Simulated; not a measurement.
What is wrong with this input? (Ni₃Ge)

Intended: Ni₃Ge, PBEsol, plane waves and PAW. The input:

```yaml
crystal:
  lattice:
    - [3.5303341067, 0.0, 0.0]
    - [0.0, 3.5303341067, 0.0]
    - [0.0, 0.0, 3.5303341067]
  atoms:
    - { symbol: Ni, position: [0.5, 0.0, 0.5] }
    - { symbol: Ni, position: [0.0, 0.5, 0.5] }
    - { symbol: Ni, position: [0.5, 0.5, 0.0] }
    - { symbol: Ge, position: [0.0, 0.0, 0.0] }
basis:
  ecutwfc: 420
kpoints:
  mp_grid: { grid: [1, 1, 1] }
hamiltonian:
  xc: pbesol
scf:
  occupations: { method: gaussian, width: 0.1 }
output:
  forces: true
  stress: true
  eigenvalues: true
```

Command:

```bash
dft run input.yaml --threads 1 --pin off --max-ram 2560MiB --backend cpu --events-out ev --progress --plain --runs-dir out
```

The program printed (HF is the Harris–Foulkes energy, dr2 the density residual in eV):

```text
Pseudopotential: Ge, paw, valence charge 14, recommended cutoff 420 eV (normal)
Crystal: 4 atoms, lattice volume = 43.999 Å³
Basis set: ecut = 420 eV, 847 PW (Γ), exchange–correlation on 48×48×48 points (8 copies of the dense FFT grid, shifted against one another)
Bands: 41, of which v1, the nominal top of the filled ones, is band 34 counted from 1 (33 counted from 0)
Symmetry: 48 space group operations
Space group: Pm-3m (ITA 221), of the structure as read, at distance tolerance 3.5e-5 Å
k-points: 1
PAW frozen core: Ni, regenerated for the run's functional, and the local potential with it (the file was generated under x = pbe(κ = 0.804, μ = 0.2195), c = pbe(β = 0.0667))
PAW frozen core: Ge, regenerated for the run's functional, and the local potential with it (the file was generated under x = pbe(κ = 0.804, μ = 0.2195), c = pbe(β = 0.0667))
Initial density: superposition of atomic densities, corrected by the library's trained network
SCF iter   1: HF=-21661.279211 eV  Δρ=1.74e-1  dr2=1.05e1
SCF iter   2: HF=-21661.381634 eV  Δρ=3.50e-1  dr2=3.57e1  recentre
SCF iter   3: HF=-21660.450218 eV  Δρ=1.42e-1  dr2=7.49e0
SCF iter   4: HF=-21659.836389 eV  Δρ=1.06e-1  dr2=4.72e0
   ...
SCF iter  14: HF=-21659.496674 eV  Δρ=5.09e-4  dr2=7.66e-5
SCF iter  15: HF=-21659.496612 eV  Δρ=9.60e-5  dr2=1.38e-6
SCF iter  16: F=-21659.496612 eV  HF=-21659.496612 eV  Δρ=4.87e-6  dr2=7.41e-9
SCF 1 converged in 16 iterations: F = -21659.496612 eV  dr2 = 7.41e-9
SCF converged after 16 iterations
Free energy (F): -21659.496612 eV
E sigma→0 (E₀):  -21659.337537 eV
Entropy (-TS):   -0.318151 eV (-79.538 meV/atom)
Fermi energy:    17.903396 eV
--- Forces (eV/Å), atoms counted from 1 ---
  atom   1  Ni     0.00000000     0.00000000     0.00000000
  atom   2  Ni     0.00000000     0.00000000     0.00000000
  atom   3  Ni     0.00000000     0.00000000    -0.00000000
  atom   4  Ge     0.00000000    -0.00000000    -0.00000000
--- Stress (GPa, compression-positive) ---
       23.714309       0.000000       0.000000
       -0.000000      23.714309      -0.000000
        0.000000      -0.000000      23.714309
  P = ⅓ Tr σ = 23.7143 GPa (237.143 kbar)
```

Task: What is the cause?
A. A key that the program doesn't know
B. An atom listed twice
C. One k-point for a metal
D. A cutoff meant in rydberg typed as eV
E. A smearing wider than the gap allows

Result: C. One point can't sample a Fermi surface. The cure is a converged mesh.

The change to the input:

```diff
 kpoints:
-  mp_grid: { grid: [1, 1, 1] }
+  mp_grid: { grid: [12, 12, 12] }
```

With the mended input the run converges and gives a pressure of -0.99 GPa, no gap. The faulty run's energy lay 2.61 eV per atom higher.

The mended run took 21 s on 1 thread of Intel(R) Xeon(R) Processor @ 2.50GHz (Skylake/Cascade Lake), on a shared host, peak memory 0.43 GiB.